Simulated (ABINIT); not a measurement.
Runs of ABINIT 10.8.3 (patched build) on GaP. The structure is hexagonal, space group P6_3mc (No. 186). Conventional cell: a = 3.842 Å, b = 3.842 Å, c = 6.333 Å, α = 90.00°, β = 90.00°, γ = 120.00°. Ga (site symmetry 3m) has 4 P at 2.36 to 2.37 Å as nearest neighbours. P (site symmetry 3m) is surrounded by 4 Ga at 2.36 to 2.37 Å. Measurements of this composition are mostly on another form, of space group No. 216.

| task | level | potentials or basis | k mesh | mesh quality | gap on the mesh (eV) | pressure (GPa) |
| --- | --- | --- | --- | --- | --- | --- |
| single point | PBEsol | JTH PAW PBE v2.0 | 10 × 10 × 5 | not flagged | 1.27 | -0.5 |
| single point | PBEsol | JTH PAW PBE v2.0 | 5 × 5 × 2 | coarse | 1.27 | -0.4 |
| band structure | WC | JTH PAW PBE v2.0 | 8 × 8 × 4 | not flagged | (a) | -0.5 |
| single point | LDA | JTH PAW LDA v2.0 | 10 × 10 × 5 | not flagged | 1.20 | -2.8 |
| single point | PBEsol | JTH PAW PBE v2.0 | 6 × 6 × 3 | not flagged | 1.27 | -0.4 |

Alike in all rows: no spin polarisation; cell as given; cutoff (eV) 544; smearing fermi-dirac 0.05 eV.

Q: Estimate the missing entries.

A: (a) 1.26.

Caveats: some runs use coarse meshes; the PAW data sets were made with another functional, which shifts forces and pressure a little (some runs); an odd mesh through Γ misses points on the zone boundary, where band edges often lie (some runs).

A k mesh can miss the band edges, and the runs leave out spin-orbit coupling on Ga.

Runs at the PBE level aren't shown here.

Wall-clock times with 4 atoms in the input: PBEsol single point (3 runs), 19 to 54 s each; LDA single point, 46 s; WC band structure, 72 s. They ran on one thread of AMD EPYC 9R14 (Zen 4). Launch command: `abinit run.abi > log 2>&1`. This isn't a like-for-like benchmark. The hosts were shared with other jobs, which can slow a run.
